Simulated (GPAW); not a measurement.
Crystal: MnIr.

```
Ir Mn
1.0
     2.72590    0.00000    0.00000
     0.00000    2.72590    0.00000
     0.00000    0.00000    3.64300
Ir Mn
1 1
Direct
  0.00000 0.00000 0.00000
  0.50000 0.50000 0.50000
```

* Program: GPAW 26.7.0
* Task: single point
* Functional: PBEsol
* Potentials or basis: PAW data sets generated in the run's folder for this functional
* Cutoff: 600 eV
* Basis: pw
* k mesh: 10 × 10 × 7
* Occupations: fermi-dirac, width 0.05 eV
* Spin: collinear spin, ferromagnetic start
* Starting moments: [0.6, 4.0] μB

On this cell: pressure -20.1 GPa; largest force under 0.003 eV/Å; net moment 1.53 μB per cell; site moments Ir -0.15; Mn +1.63 μB; band gap on the k mesh none (metal or under the smearing width).

The same run follows on a disturbed copy (atoms moved at random, drawn with an rms of 0.05 Å):

```
Ir Mn
1.0
     2.72590    0.00000    0.00000
     0.00000    2.72590    0.00000
     0.00000    0.00000    3.64300
Ir Mn
1 1
Direct
  0.98584 0.01354 0.99862
  0.50035 0.51040 0.50239
```

Task: What changes?

Result: The energy (extrapolated to zero smearing) moves by +1.9 meV/atom; pressure -20.0 GPa; largest force 0.181 eV/Å; net moment 1.52 μB per cell; site moments Ir -0.15; Mn +1.62 μB; band gap on the k mesh none (metal or under the smearing width).

Forces on the atoms (eV/Å):
```
Ir   0.155 -0.034  0.086
Mn  -0.155  0.034 -0.086
```

Stress tensor (GPa, compression positive):
```
-22.93  -0.03   0.12
 -0.03 -23.00  -0.03
  0.12  -0.03 -14.17
```

Caveats: so large a pressure means that the cell lies far from this level's equilibrium, or that cutoff or potentials fall short (some runs).

Of two timed runs behind this (PBEsol single point; inputs of 2 atoms), the shorter took 1.8 min of wall time and the longer 7.5 min, on one thread of Arm Neoverse V2. The hosts were shared, so the times are rough.
